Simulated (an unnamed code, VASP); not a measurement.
## Sc in VASP and in the unnamed code

Contents of INCAR:

```
SYSTEM = Sc
  PREC = Accurate
  ENCUT = 600
  EDIFF = 1E-6
  ISMEAR = 0
  SIGMA = 0.1
  LREAL = .False.
  LASPH = .True.
  NELM = 100
  ALGO = Fast
  ISIF = 3
  LWAVE = .False.
  LCHARG = .False.
  GGA = PS
  IBRION = 2
  NSW = 80
  EDIFFG = -0.05
```

Contents of KPOINTS:

```
regular mesh
0
Gamma
  8 8 8
  0 0 0
```

Contents of POSCAR:

```
Sc
1.0
    0.0000000000      2.1151509725      2.1151509725
    2.1151509725      0.0000000000      2.1151509725
    2.1151509725      2.1151509725      0.0000000000
Sc
1
Direct
    0.0000000000      0.0000000000      0.0000000000
```

Input for the unnamed code:

```yaml
crystal:
  lattice:
    - [0.0, 2.1151509725, 2.1151509725]
    - [2.1151509725, 0.0, 2.1151509725]
    - [2.1151509725, 2.1151509725, 0.0]
  atoms:
    - { symbol: Sc, position: [0.0, 0.0, 0.0] }
basis:
  ecutwfc: 420
kpoints:
  mp_grid: { grid: [8, 8, 8] }
hamiltonian:
  xc: pbesol
scf:
  occupations: { method: gaussian, width: 0.1 }
output:
  forces: true
  stress: true
  eigenvalues: true
relax:
  adjacent_minimum: "off"
  f_tol: 0.05
  max_steps: 60
  cell: { stress_tol: 0.5 }
```

Alike in both runs: task relaxation of cell and atoms; functional PBEsol; k mesh 8 × 8 × 8; occupations gaussian, width 0.1 eV; no spin polarisation.

|  | VASP | unnamed code |
| --- | --- | --- |
| version | VASP 6.6.1 | unnamed code |
| potentials or method | VASP PAW PBE potentials, release 64 (Sc_sv) | scalar-relativistic, plane waves, PAW |
| plane-wave cutoff (eV) | 600 | 420 |
| valence electrons in the cell | 11 | 11 |

The unnamed code gave:

```
gap on the k mesh at the Fermi level, each at its own relaxed structure (eV) : none
relaxed volume (Å³/atom)                                                     : 23.48
relaxed cell length with the largest relative difference (Å)                 : 3.214
energy change over the relaxation (meV/atom)                                 : -202
```

Which values does VASP return?

gap on the k mesh at the Fermi level, each at its own relaxed structure (eV): none; relaxed volume (Å³/atom): 23.46; relaxed cell length with the largest relative difference (Å): 3.213; energy change over the relaxation (meV/atom): -204.

A gap of «none» marks a metal or a gap that the smearing closes.

Caveats: the volume moved by over 15 % (VASP); the PAW data sets were made with another functional, which shifts forces and pressure a little (VASP). Zero-point motion and thermal expansion aren't in these numbers.

Time and hardware:

- unnamed code: 1.4 s of wall time on 1 thread of an AMD EPYC 9R45 (Zen 5), started by `dft run input.yaml --threads 1 --pin off --max-ram 2560MiB --backend cpu --events-out ev --progress --plain --runs-dir out`.

Each run was timed once on a host shared with other jobs, which can slow it. The unnamed code's time covers its whole relaxation, of 5 steps. The unnamed code was a development build. These times show the scale of the cost.
